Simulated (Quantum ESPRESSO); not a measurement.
# AlP (P1) in Quantum ESPRESSO: convergence with density cutoff

Aim: find how far density cutoff must go before the results for AlP settle, at LDA. This setting moves, with any that are tied to it; all else stays.

All numbers are computed with Quantum ESPRESSO 7.5; they aren't measurements. Logs are shortened: lines on timing, memory, paths and dates and some standing lists are left out, and cuts for length are marked.

**1. The cell of the first run**

The typed cell holds 2 atoms: a = 3.854 Å, b = 3.854 Å, c = 3.854 Å, α = 60.00°, β = 60.00°, γ = 60.00°.

The cell isn't the ideal one: atoms moved at random, drawn with an rms of 0.15 Å.

**2. With density cutoff 144 Ry**

Contents of pw.in:

```
&CONTROL
  calculation = 'scf'
  prefix = 'pwscf'
  outdir = './tmp'
  pseudo_dir = './pseudo'
  tprnfor = .true.
  tstress = .true.
  disk_io = 'nowf'
/
&SYSTEM
  ibrav = 0
  nat = 2
  ntyp = 2
  ecutwfc = 36
  ecutrho = 144
  nbnd = 9
  occupations = 'smearing'
  smearing = 'mp'
  degauss = 0.00999582
/
&ELECTRONS
  conv_thr = 4d-10
  electron_maxstep = 120
  mixing_beta = 0.5
/
ATOMIC_SPECIES
P     30.9738 P.LDA_PW-JTH.UPF
Al    26.9815 Al.LDA_PW-JTH.UPF
CELL_PARAMETERS angstrom
   0.0000000000    2.7255000000    2.7255000000
   2.7255000000    0.0000000000    2.7255000000
   2.7255000000    2.7255000000    0.0000000000
ATOMIC_POSITIONS crystal
P      0.7358320000    0.7876570000    0.6813600000
Al     0.0093070000    0.0190800000    0.0245680000
K_POINTS automatic
8 8 8 0 0 0
```

Potentials or basis: JTH 2.0 LDA.

Launch:

```sh
$ OMP_NUM_THREADS=1 pw.x -in pw.in > pw.out
```

Run time: 32 s. Hardware: 1 thread of Arm Neoverse V1, shared host; peak memory 0.07 GiB.

Results:

```
Free energy            : -1236.9680 eV
Pressure               : 4.0 GPa
Largest force          : 4.222 eV/Å
Band gap on the k mesh : 0.35 eV, indirect (least direct gap 2.24 eV)
```

**3. With density cutoff 180 Ry**

Edit pw.in of step 2 so:

```diff
@@ -14,3 +14,3 @@
   ecutwfc = 36
-  ecutrho = 144
+  ecutrho = 180
   nbnd = 9
```

Potentials or basis: JTH 2.0 LDA.

Launch:

```sh
$ OMP_NUM_THREADS=1 pw.x -in pw.in > pw.out
```

Wall time 32 s (1 thread of Arm Neoverse V1, shared host); peak memory 0.07 GiB.

Results:

- Free energy: -1236.9681 eV
- Pressure: 4.0 GPa
- Largest force: 4.222 eV/Å
- Band gap on the k mesh: 0.35 eV, indirect (least direct gap 2.24 eV)

**4. With density cutoff 216 Ry**

Edit pw.in of step 3 so:

```diff
@@ -14,3 +14,3 @@
   ecutwfc = 36
-  ecutrho = 180
+  ecutrho = 216
   nbnd = 9
```

Launch:

```sh
$ OMP_NUM_THREADS=1 pw.x -in pw.in > pw.out
```

It took 32 s on 1 thread of Arm Neoverse V1, shared host; peak memory 0.07 GiB.

Results:

* Free energy: -1236.9681 eV
* Pressure: 4.0 GPa
* Largest force: 4.222 eV/Å
* Band gap on the k mesh: 0.35 eV, indirect (least direct gap 2.24 eV)

**5. With density cutoff 252 Ry**

Edit pw.in of step 4 so:

```diff
@@ -14,3 +14,3 @@
   ecutwfc = 36
-  ecutrho = 216
+  ecutrho = 252
   nbnd = 9
```

Launch:

```sh
$ OMP_NUM_THREADS=1 pw.x -in pw.in > pw.out
```

It took 33 s on 1 thread of Arm Neoverse V1, shared host; peak memory 0.08 GiB.

What came out:

```
Free energy            : -1236.9682 eV
Pressure               : 4.0 GPa
Largest force          : 4.222 eV/Å
Band gap on the k mesh : 0.35 eV, indirect (least direct gap 2.24 eV)
```

**6. With density cutoff 288 Ry**

Edit pw.in of step 5 so:

```diff
@@ -14,3 +14,3 @@
   ecutwfc = 36
-  ecutrho = 252
+  ecutrho = 288
   nbnd = 9
```

Potentials or basis: JTH 2.0 LDA.

Launch:

```sh
$ OMP_NUM_THREADS=1 pw.x -in pw.in > pw.out
```

Wall time 32 s (1 thread of Arm Neoverse V1, shared host); peak memory 0.08 GiB.

The run converged. Its results:

- Free energy: -1236.9682 eV
- Pressure: 4.0 GPa
- Largest force: 4.222 eV/Å
- Band gap on the k mesh: 0.35 eV, indirect (least direct gap 2.24 eV)

**7. With density cutoff 360 Ry**

Edit pw.in of step 6 so:

```diff
@@ -14,3 +14,3 @@
   ecutwfc = 36
-  ecutrho = 288
+  ecutrho = 360
   nbnd = 9
```

Launch:

```sh
$ OMP_NUM_THREADS=1 pw.x -in pw.in > pw.out
```

It took 33 s on 1 thread of Arm Neoverse V1, shared host; peak memory 0.09 GiB.

The run converged. Its results:

| Property | Result |
| --- | --- |
| Free energy | -1236.9682 eV |
| Pressure | 4.0 GPa |
| Largest force | 4.222 eV/Å |
| Band gap on the k mesh | 0.35 eV, indirect (least direct gap 2.24 eV) |

**8. With density cutoff 432 Ry**

Edit pw.in of step 7 so:

```diff
@@ -14,3 +14,3 @@
   ecutwfc = 36
-  ecutrho = 360
+  ecutrho = 432
   nbnd = 9
```

Launch:

```sh
$ OMP_NUM_THREADS=1 pw.x -in pw.in > pw.out
```

Wall time 33 s (1 thread of Arm Neoverse V1, shared host); peak memory 0.1 GiB.

Results (log left out):

- Free energy: -1236.9682 eV
- Pressure: 4.0 GPa
- Largest force: 4.222 eV/Å
- Band gap on the k mesh: 0.35 eV, indirect (least direct gap 2.24 eV)

**9. With density cutoff 576 Ry**

Edit pw.in of step 8 so:

```diff
@@ -14,3 +14,3 @@
   ecutwfc = 36
-  ecutrho = 432
+  ecutrho = 576
   nbnd = 9
```

Potentials or basis: JTH 2.0 LDA.

Launch:

```sh
$ OMP_NUM_THREADS=1 pw.x -in pw.in > pw.out
```

pw.out:

```text
This program is part of the open-source Quantum ESPRESSO suite
     for quantum simulation of materials; please cite
         "P. Giannozzi et al., J. Phys.:Condens. Matter 21 395502 (2009);
         "P. Giannozzi et al., J. Phys.:Condens. Matter 29 465901 (2017);
         "P. Giannozzi et al., J. Chem. Phys. 152 154105 (2020);
     in publications or presentations arising from this work. More details at

     file P.LDA_PW-JTH.UPF: wavefunction(s)  0S 0P renormalized
     file Al.LDA_PW-JTH.UPF: wavefunction(s)  3S 0S 3P 0P renormalized

     G-vector sticks info
     --------------------
     sticks:   dense  smooth     PW     G-vecs:    dense   smooth      PW
     Sum        2107     517    163                64023     7943    1459

     Using Slab Decomposition

     bravais-lattice index     =            0
     lattice parameter (alat)  =       7.2838  a.u.
     unit-cell volume          =     273.2531 (a.u.)^3
     number of atoms/cell      =            2
     number of atomic types    =            2
     number of electrons       =         8.00
     number of Kohn-Sham states=            9
     kinetic-energy cutoff     =      36.0000  Ry
     charge density cutoff     =     576.0000  Ry
     scf convergence threshold =      4.0E-10
     mixing beta               =       0.5000
     number of iterations used =            8  plain     mixing
     Exchange-correlation= SLA PW NOGX NOGC
                           (   1   4   0   0   0   0   0)

     celldm(1)=   7.283834  celldm(2)=   0.000000  celldm(3)=   0.000000
     celldm(4)=   0.000000  celldm(5)=   0.000000  celldm(6)=   0.000000

     crystal axes: (cart. coord. in units of alat)
               a(1) = (   0.000000   0.707107   0.707107 )
               a(2) = (   0.707107   0.000000   0.707107 )
               a(3) = (   0.707107   0.707107   0.000000 )

     reciprocal axes: (cart. coord. in units 2 pi/alat)
               b(1) = ( -0.707107  0.707107  0.707107 )
               b(2) = (  0.707107 -0.707107  0.707107 )
               b(3) = (  0.707107  0.707107 -0.707107 )

     PseudoPot. # 1 for P  read from file:
     P.LDA_PW-JTH.UPF
     Pseudo is Projector augmented-wave + core cor, Zval =  5.0
     Generated using ATOMPAW code
     Shape of augmentation charge: SINC**2
     Using radial grid of  994 points,  4 beta functions with:
                l(1) =   0
                l(2) =   0
                l(3) =   1
                l(4) =   1
     Q(r) pseudized with 0 coefficients

     PseudoPot. # 2 for Al read from file:
     Al.LDA_PW-JTH.UPF
     Pseudo is Projector augmented-wave + core cor, Zval =  3.0
     Generated using ATOMPAW code
     Shape of augmentation charge: SINC**2
     Using radial grid of  982 points,  4 beta functions with:
                l(1) =   0
                l(2) =   0
                l(3) =   1
                l(4) =   1
     Q(r) pseudized with 0 coefficients

     atomic species   valence    mass     pseudopotential
     P                 5.00    30.97380     P ( 1.00)
     Al                3.00    26.98150     Al( 1.00)

     No symmetry found

   Cartesian axes

     site n.     atom                  positions (alat units)
         1        P      tau(   1) = (   1.0387519   1.0021061   1.0772694  )
         2        Al     tau(   2) = (   0.0308638   0.0239532   0.0200726  )

     number of k points=   260  Methfessel-Paxton smearing, width (Ry)=  0.0100

     Number of k-points >= 100: set verbosity='high' to print them.

     Dense  grid:    64023 G-vectors     FFT dimensions: (  60,  60,  60)

     Smooth grid:     7943 G-vectors     FFT dimensions: (  27,  27,  27)

     Initial potential from superposition of free atoms

     starting charge       7.9978, renormalised to       8.0000

     negative rho (up, down):  1.583E-03 0.000E+00
     Starting wfcs are   16 randomized atomic wfcs

     Self-consistent Calculation

     iteration #  1     ecut=    36.00 Ry     beta= 0.50
     Davidson diagonalization with overlap
     ethr =  1.00E-02,  avg # of iterations =  6.0

     negative rho (up, down):  1.624E-03 0.000E+00

     total energy              =     -90.92675679 Ry
     estimated scf accuracy    <       0.11272814 Ry

     iteration #  2     ecut=    36.00 Ry     beta= 0.50
     Davidson diagonalization with overlap
     ethr =  1.41E-03,  avg # of iterations =  1.7

     negative rho (up, down):  1.697E-03 0.000E+00

     total energy              =     -90.92309913 Ry
     estimated scf accuracy    <       0.00766398 Ry

     iteration #  3     ecut=    36.00 Ry     beta= 0.50
     Davidson diagonalization with overlap
     ethr =  9.58E-05,  avg # of iterations =  2.8

     negative rho (up, down):  1.799E-03 0.000E+00

     total energy              =     -90.91562302 Ry
     estimated scf accuracy    <       0.00145677 Ry

     iteration #  4     ecut=    36.00 Ry     beta= 0.50
     Davidson diagonalization with overlap
     c_bands:  1 eigenvalues not converged
     ethr =  1.82E-05,  avg # of iterations =  3.1

     negative rho (up, down):  1.828E-03 0.000E+00

     total energy              =     -90.91549994 Ry
     estimated scf accuracy    <       0.00002292 Ry

     iteration #  5     ecut=    36.00 Ry     beta= 0.50
     Davidson diagonalization with overlap
     c_bands:  1 eigenvalues not converged
     ethr =  2.86E-07,  avg # of iterations =  3.3

     negative rho (up, down):  1.836E-03 0.000E+00

     total energy              =     -90.91548437 Ry
     estimated scf accuracy    <       0.00000424 Ry

     iteration #  6     ecut=    36.00 Ry     beta= 0.50
     Davidson diagonalization with overlap
     ethr =  5.30E-08,  avg # of iterations =  2.0

     negative rho (up, down):  1.842E-03 0.000E+00

     total energy              =     -90.91548480 Ry
     estimated scf accuracy    <       0.00000014 Ry

     iteration #  7     ecut=    36.00 Ry     beta= 0.50
     Davidson diagonalization with overlap
     ethr =  1.74E-09,  avg # of iterations =  1.9

     negative rho (up, down):  1.842E-03 0.000E+00

     total energy              =     -90.91548480 Ry
     estimated scf accuracy    <          4.6E-09 Ry

     iteration #  8     ecut=    36.00 Ry     beta= 0.50
     Davidson diagonalization with overlap
     ethr =  5.70E-11,  avg # of iterations =  2.0

     negative rho (up, down):  1.842E-03 0.000E+00

     End of self-consistent calculation

     Number of k-points >= 100: set verbosity='high' to print the bands.

     the Fermi energy is     5.8202 ev

!    total energy              =     -90.91548480 Ry
     total all-electron energy =       -90.915485 Ry
     estimated scf accuracy    <          2.5E-10 Ry
     smearing contrib. (-TS)   =       0.00000676 Ry
     internal energy E=F+TS    =     -90.91549156 Ry

     The total energy is F=E-TS. E is the sum of the following terms:
     one-electron contribution =       4.13763957 Ry
     hartree contribution      =       1.86238131 Ry
     xc contribution           =      -6.41325867 Ry
     ewald contribution        =     -17.35620107 Ry
     one-center paw contrib.   =     -73.14605270 Ry

     convergence has been achieved in   8 iterations

     negative rho (up, down):  1.842E-03 0.000E+00

     Forces acting on atoms (cartesian axes, Ry/au):

     atom    1 type  1   force =     0.08548541    0.11937083   -0.07350636
     atom    2 type  2   force =    -0.08548541   -0.11937083    0.07350636

     Total force =     0.232208     Total SCF correction =     0.000005

     Computing stress (Cartesian axis) and pressure

     negative rho (up, down):  1.842E-03 0.000E+00
          total   stress  (Ry/bohr**3)                   (kbar)     P=       39.55
   0.00027085   0.00030992  -0.00076374           39.84       45.59     -112.35
   0.00030992   0.00005837  -0.00050242           45.59        8.59      -73.91
  -0.00076374  -0.00050242   0.00047734         -112.35      -73.91       70.22

=------------------------------------------------------------------------------=
   JOB DONE.
=------------------------------------------------------------------------------=
```

Run time: 35 s. Hardware: 1 thread of Arm Neoverse V1, shared host; peak memory 0.13 GiB.

Results:

* Free energy: -1236.9682 eV
* Pressure: 4.0 GPa
* Largest force: 4.222 eV/Å
* Band gap on the k mesh: 0.35 eV, indirect (least direct gap 2.24 eV)

**10. Summary**

```tsv
density cutoff	energy less the tightest run, at zero smearing (meV/atom)	SCF cycles	CPU time (s)	peak memory (GiB)
144 Ry	0.10	8	32	0.07
180 Ry	0.06	8	32	0.07
216 Ry	0.03	8	32	0.07
252 Ry	0.02	8	33	0.08
288 Ry	0.01	8	32	0.08
360 Ry	0.01	8	33	0.09
432 Ry	0.00	8	33	0.1
576 Ry	0.00	8	35	0.13
```

Against the tightest run, the energy stays within 1 meV/atom from 144 Ry on. The tightest run that finished is the yardstick and may itself not be fully converged.

Caveats: the cutoff is low for these files, which shifts pressure and relaxed volume; this smearing can shift energies of a crystal with a gap.
